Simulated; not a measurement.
CdSe (Cadmoselite) under changes of volume

One of the cells (28.102 Å³/atom); the others are scaled copies at fixed shape and fractional positions:

```
Cd Se
1.0
     4.30000    0.00000    0.00000
    -2.15000    3.72391    0.00000
     0.00000    0.00000    7.02000
Cd Se
2 2
Direct
  0.66667 0.33333 0.50000
  0.33333 0.66667 0.00000
  0.66667 0.33333 0.88500
  0.33333 0.66667 0.38500
```

| Property | Result |
| --- | --- |
| Program | unnamed code |
| Functional | r2SCAN |
| Potentials or basis | all-electron LAPW, scalar-relativistic |
| Cutoff | 257 eV (chosen from the basis error) |
| Basis error allowed | 0.002 eV/atom |
| k mesh | 7 × 7 × 4 |
| Occupations | fermi-dirac, width 0.05 eV |
| Spin | no spin polarisation |

| volume (Å³/atom) | energy over the lowest point (meV/atom) | pressure (GPa) | gap on the mesh (eV) | largest force (eV/Å) |
| --- | --- | --- | --- | --- |
| 26.416 | ? | ? | ? | ? |
| 26.978 | 23.28 | 4.2 | 1.30 | 0.323 |
| 27.540 | 11.12 | 2.8 | 1.25 | 0.300 |
| 28.102 | 3.53 | 1.6 | 1.20 | 0.278 |
| 28.665 | 0.00 | 0.5 | 1.16 | 0.258 |
| 29.227 | 0.17 | -0.5 | 1.11 | 0.239 |
| 29.789 | 3.64 | -1.4 | 1.06 | 0.222 |

**Question.** What does the run at 26.416 Å³/atom give?

**Answer.** Energy over the lowest point 40.51 meV/atom; pressure 5.7 GPa; gap on the mesh 1.35 eV; largest force 0.348 eV/Å.

Worked out: A Birch-Murnaghan fit of order 3 (a polynomial in V^(-2/3)) to the other rows has its minimum at 28.92 Å³/atom with B0 = V·E''(V) = 51 GPa and B' = 4.5 at fixed shape and positions, which overstates the stiffness. It gives 40.50 meV/atom at 26.416 Å³/atom, against the run's 40.51, and -dE/dV = 5.7 GPa, against 5.7. A straight line through the other rows of the gap, of slope -2.39 eV per unit of ln V (its deformation potential), extrapolates to 1.35 eV, against the run's 1.35.

Energies are extrapolated to zero smearing.

Spin-orbit coupling on Cd, Se is left out.

Timing: 7 timed runs behind this (r2SCAN single point; inputs of 4 atoms) took 33 to 47 s of wall time each (median 42 s), on 2 threads of AMD EPYC 7R43 (Zen 3). Launch command: `dft run input.yaml --threads 2 --pin off --max-ram 6144MiB --backend cpu --events-out ev --progress --plain --runs-dir out`. The hosts were shared, so the times are rough. The program was a development build.
